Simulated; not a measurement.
# Ta3N5: a ladder of calculations

Cell of run 1: a measured structure from the Crystallography Open Database (COD), taken as it stands.

```cif
data_Ta3N5
_symmetry_space_group_name_H-M 'Cmcm'
_symmetry_Int_Tables_number 63
_cell_length_a 3.8862
_cell_length_b 10.2118
_cell_length_c 10.2624
_cell_angle_alpha 90.000
_cell_angle_beta 90.000
_cell_angle_gamma 90.000
loop_
_atom_site_label
_atom_site_type_symbol
_atom_site_symmetry_multiplicity
_atom_site_Wyckoff_symbol
_atom_site_fract_x
_atom_site_fract_y
_atom_site_fract_z
Ta1 Ta 4 c 0.5000 0.6971 0.2500
Ta3 Ta 8 f 0.5000 0.6345 0.5591
N7 N 4 c 0.5000 0.2632 0.2500
N9 N 8 f 0.5000 0.5470 0.1195
N13 N 8 f 0.5000 0.8086 0.0738
```

One atom of each set is listed; the run and its k-mesh use a cell of 16 atoms with edges of 5.46, 5.46, 10.26 Å.

Relaxed positions (PBE, cell held):

Ta1 (0.5000, 0.6983, 0.2500)
Ta3 (0.5000, 0.6337, 0.5597)
N7 (0.5000, 0.2637, 0.2500)
N9 (0.5000, 0.5470, 0.1200)
N13 (0.5000, 0.8095, 0.0734)

All runs are DFT with the program (plane waves and PAW, scalar-relativistic unless spin–orbit coupling is named, Γ-centred meshes, Fermi–Dirac smearing where given) in this cell.

Run 1: PBE, atoms as given; 420 eV, 8×8×3 k-points, smearing 0.02 eV.
Run 2: PBE, atoms relaxed; 420 eV, 8×8×3 k-points, smearing 0.02 eV.
Run 3: r2SCAN, at the relaxed atoms; 500 eV, 8×8×3 k-points, smearing 0.02 eV.
Run 4: PBE with spin–orbit coupling, at the relaxed atoms; 420 eV, 8×8×3 k-points, smearing 0.02 eV.
Run 5: LDA, at the relaxed atoms; 420 eV, 8×8×3 k-points, smearing 0.02 eV.
Run 6: PBEsol, at the relaxed atoms; 420 eV, 8×8×3 k-points, smearing 0.02 eV.

```
run  Ta1 V_zz (η)  Ta3 V_zz (η)   N9 V_zz (η)
  1  -9.99 (0.20)   9.61 (0.54)  -2.41 (0.87)
  2             ?             ?             ?
  3  -9.99 (0.06)  10.52 (0.63)  -2.41 (0.84)
  4  -9.35 (0.01)  10.54 (0.61)  -2.40 (0.79)
  5  -8.88 (0.02)  10.82 (0.62)  -2.56 (0.87)
  6  -9.14 (0.02)  10.50 (0.60)  -2.46 (0.83)
```

V_zz in 10²¹ V/m²; 3 of the 5 sets of like atoms are followed.

(1) Estimate the row of run 2.

Results:

(1) Ta1: -9.51 (0.00); Ta3: 10.44 (0.60); N9: -2.41 (0.79). It lies nearest to run 4, from whose tensors on these sites it differs by 0.17 at most (largest principal value of the difference, on Ta1). Taken one at a time, the positions of the atoms (as given or relaxed) move the tensors on these sites by up to 1.24 (largest principal value of the change, on Ta1), the functional (between the two that differ most) by 1.11 (Ta1), spin–orbit coupling by 0.17 (Ta1).

With these PAW files V_zz is typically within 2 to 3 % of all-electron values, but misses above 10 % occur on Ta. The cell isn't the equilibrium one in runs 1, 2, 5 (calculated pressure 5, 5, -6 GPa), and the entry's cell may itself be off.

Time and hardware: 6 timed runs behind this (inputs of 16 atoms) took 14 s to 2.9 min of wall time each (median 24 s), on 4 threads of Arm Neoverse V2. Launch command: `dft run input.yaml --threads 4 --pin off --max-ram 8192MiB --backend cpu --events-out ev --progress --plain --runs-dir out`. The hosts were shared with other jobs. The program was a development build.
